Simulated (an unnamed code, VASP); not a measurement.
**Two plane-wave programs on InAs**

INCAR

```
PREC     = Accurate       # precision mode
ENCUT    = 600            # plane-wave cutoff, eV
EDIFF    = 1E-7           # SCF threshold, eV
ISMEAR   = -1             # smearing method
SIGMA    = 0.05           # smearing width, eV
LREAL    = False          # projectors in reciprocal space
LASPH    = True           # aspherical terms in the spheres
NELM     = 100            # most SCF steps
ALGO     = Normal         # electronic algorithm
ISIF     = 3              # what is computed and relaxed
LWAVE    = False          # write WAVECAR
LCHARG   = False          # write CHGCAR
GGA      = PE             # functional
IBRION   = 2              # ionic algorithm
NSW      = 60             # ionic steps
EDIFFG   = -0.01          # ionic threshold
```

File KPOINTS:

```
regular mesh
0
Gamma
  7 7 4
```

The input POSCAR:

```
InAs
1.0
    4.3113997005      0.0000000000      0.0000000000
   -2.1556998503      3.7337816665      0.0000000000
    0.0000000000      0.0000000000      7.0887855800
In As
2 2
Direct
    0.3333333333      0.6666666667      0.0005881400
    0.6666666667      0.3333333333      0.5005881400
    0.3333333333      0.6666666667      0.3749118600
    0.6666666667      0.3333333333      0.8749118600
```

Contents of input.yaml:

```yaml
crystal:
  lattice:
    - [4.3113997005, 0.0, 0.0]
    - [-2.1556998503, 3.7337816665, 0.0]
    - [0.0, 0.0, 7.08878558]
  atoms:
    - { symbol: In, position: [0.3333333333, 0.6666666667, 0.00058814] }
    - { symbol: In, position: [0.6666666667, 0.3333333333, 0.50058814] }
    - { symbol: As, position: [0.3333333333, 0.6666666667, 0.37491186] }
    - { symbol: As, position: [0.6666666667, 0.3333333333, 0.87491186] }
hamiltonian:
  xc: pbe
  pseudopotentials: { kind: paw }
kpoints:
  mp_grid: { grid: [7, 7, 4] }
scf:
  occupations: { method: fermi_dirac, width: 0.05 }
output:
  forces: true
  stress: true
  write_density: true
  write_potential: true
  elf: true
  volumetric_format: npy
relax:
  f_tol: 0.01
  max_steps: 40
  cell: { stress_tol: 0.05 }
```

Measurements of this composition are mostly on another form, of space group No. 216.

Alike in both runs: task relaxation of cell and atoms; functional PBE; k mesh 7 × 7 × 4; occupations fermi-dirac, width 0.05 eV; no spin polarisation.

```csv
,VASP,unnamed code
version,VASP 6.6.1,unnamed code
potentials or method,"VASP PAW PBE potentials, release 64 (In_d, As)",unnamed-code PAW
plane-wave cutoff (eV),600,420
valence electrons in the cell,36,56
```

The unnamed code gave:

| Property | Result |
| --- | --- |
| gap on the k mesh at the Fermi level, each at its own relaxed structure (eV) | none |
| relaxed volume (Å³/atom) | 29.61 |
| relaxed cell length with the largest relative difference (Å) | 7.173 |
| energy change over the relaxation (meV/atom) | -6 |

Question: What did VASP give for the same quantities?

Answer: gap on the k mesh at the Fermi level, each at its own relaxed structure (eV): none; relaxed volume (Å³/atom): 29.64; relaxed cell length with the largest relative difference (Å): 7.178; energy change over the relaxation (meV/atom): -7.

A gap of «none» marks a metal or a gap that the smearing closes. The two sets of potentials don't hold the same shells in valence.

Caveats: this crystal is a semiconductor, whose small gap the functional closes, so the metal is an error of the method; the plane-wave basis is chosen anew once the cell has moved, so the energies of steps on either side of that aren't comparable (unnamed code).

Time and hardware:

- unnamed code: 34 s of wall time on 2 threads of an Intel Xeon at 2.5 GHz (Skylake/Cascade Lake), started by `dft run input.yaml --threads 2 --pin off --max-ram 5632MiB --backend cpu --events-out ev --progress --plain --runs-dir out`.

Each time is that of a single run on a shared host, so it is rough. The unnamed code's time covers its whole relaxation, of 5 steps. The unnamed code was a development build.
